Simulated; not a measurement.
H in TiAl

Level of theory: DFT PBE, scalar-relativistic, plane waves, PAW.

Cutoff 420 eV; k points 12×12×10 on the computed 2-atom cell (Γ-centred); Gaussian smearing, width 0.10 eV; no spin polarisation for the host; each changed cell takes a mesh and smearing chosen by its own gap and starts from the host's moments or customary ones, or runs without spin. Cells and atoms are relaxed to the nearest stationary point that keeps the symmetry of their start (forces under 0.02 to 0.04 eV/Å, stress under 0.1 to 0.2 GPa); energies are at zero smearing, without zero-point or thermal terms.

Relaxed host (gap on the mesh 0 eV):

```yaml
crystal:
  lattice:
    - [2.82619, 0.00000, 0.00000]
    - [0.00000, 2.82619, 0.00000]
    - [0.00000, 0.00000, 4.06342]
  atoms:
    - { symbol: Ti, position: [0.00000, 0.00000, 0.00000] }
    - { symbol: Al, position: [0.50000, 0.50000, 0.50000] }
```

Cases: (1) 1 H in a 1×1×1 repeat of the cell, at (0.000 0.000 0.500) in fractions of that repeat, 2.00 Å from the nearest atom of the relaxed host; (2) 1 H in a 1×1×1 repeat of the cell, at (0.500 0.500 0.000) in fractions of that repeat, 2.00 Å from the nearest atom of the relaxed host; (3) 1 H in a 2×2×1 repeat of the cell, at (0.000 0.000 0.500) in fractions of that repeat, 2.00 Å from the nearest atom of the relaxed host; (4) 1 H in a 2×2×1 repeat of the cell, at (0.250 0.250 0.000) in fractions of that repeat, 2.00 Å from the nearest atom of the relaxed host.

Give the energy per H taken from half an H2 molecule (negative: uptake is favourable), the swelling and the final surroundings.

```tsv
case	formula	energy per H (eV)	ΔV (%)	principal strains (%)	nearest host atoms of the first H
1	TiAlH	0.23	+5.4	+4.9 +4.9 -4.2	6 (AlTi) from 1.95 Å
2	TiAlH	0.04	+5.3	+7.1 -0.8 -0.8	6 (AlTi) from 1.98 Å
3	Ti4Al4H	0.46	+1.5	+1.1 +1.1 -0.7	6 (AlTi) from 2.02 Å
4	Ti4Al4H	-0.02	+1.0	+1.3 -0.2 -0.2	6 (AlTi) from 2.01 Å
```

Each ion keeps what symmetry its start has, so a lower place off a symmetric site can be missed, above all for H.

Relaxed structure of case 4, the lowest per ion:

```xyz
9
Lattice="5.6438 0.0000 0.0000 0.0000 5.6438 0.0000 0.0000 0.0000 4.1168" Properties=species:S:1:pos:R:3 pbc="T T T"
Ti   -0.0113    2.8332    0.0000
Ti   -0.0113   -0.0113    0.0000
Ti    2.8332    2.8332    0.0000
Ti    2.8332   -0.0113    0.0000
Al    1.4110    1.4110    2.0584
Al    1.4110    4.2329    2.0584
Al    4.2329    1.4110    2.0584
Al    4.2329    4.2329    2.0584
H     1.4110    1.4110    0.0000
```

Cost: 5 runs of about 1.9 core-minutes in all, on Arm Neoverse V2 (shared hosts).